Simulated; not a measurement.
**Structure relaxation of BaC6**

These are results of an electronic-structure code, DFT PBE, scalar-relativistic, plane waves, PAW, not measurements. Cutoff 420 eV, Γ-centred k mesh, Gaussian smearing, no spin polarisation in the final step.

This is the end of a relaxation of cell and atoms.

```xyz
14
Lattice="4.3310 0.0000 0.0000 -2.1655 3.7508 0.0000 0.0000 0.0000 10.6717" Properties=species:S:1:pos:R:3 pbc="T T T"
Ba    0.0000    2.5005    2.6679
Ba    2.1655    1.2503    8.0038
C     1.4443    0.0000    0.0000
C     2.8867    0.0000    0.0000
C    -0.7222    1.2508    0.0000
C     2.8867    0.0000    5.3359
C    -1.4433    2.4999    0.0000
C     1.4443    0.0000    5.3359
C     1.4433    2.4999    0.0000
C    -1.4433    2.4999    5.3359
C     0.7222    1.2508    0.0000
C    -0.7222    1.2508    5.3359
C     0.7222    1.2508    5.3359
C     1.4433    2.4999    5.3359
```

The zero of energy is the elements' standard structures at the same level; no fitted shifts are applied.

(1) What space group does it have?

(2) How far does it lie from the elements in energy?

(3) Is it a metal?

Results:

(1) P6_3/mmc (No. 194). Conventional cell: a = 4.331 Å, c = 10.672 Å. Ba has 12 C at 3.03 Å; around C lie 3 C at 1.44 Å.

(2) -0.10 eV/atom.

(3) Yes, bands cross the Fermi level on the 12×12×4 mesh.

The final run used a 12×12×4 mesh on its 14-atom cell and 0.10 eV smearing. The k mesh leaves about 4 meV/atom of noise in metals.

Cost: 2 runs of about 3.7 core-minutes in all, on Arm Neoverse V1 (shared hosts).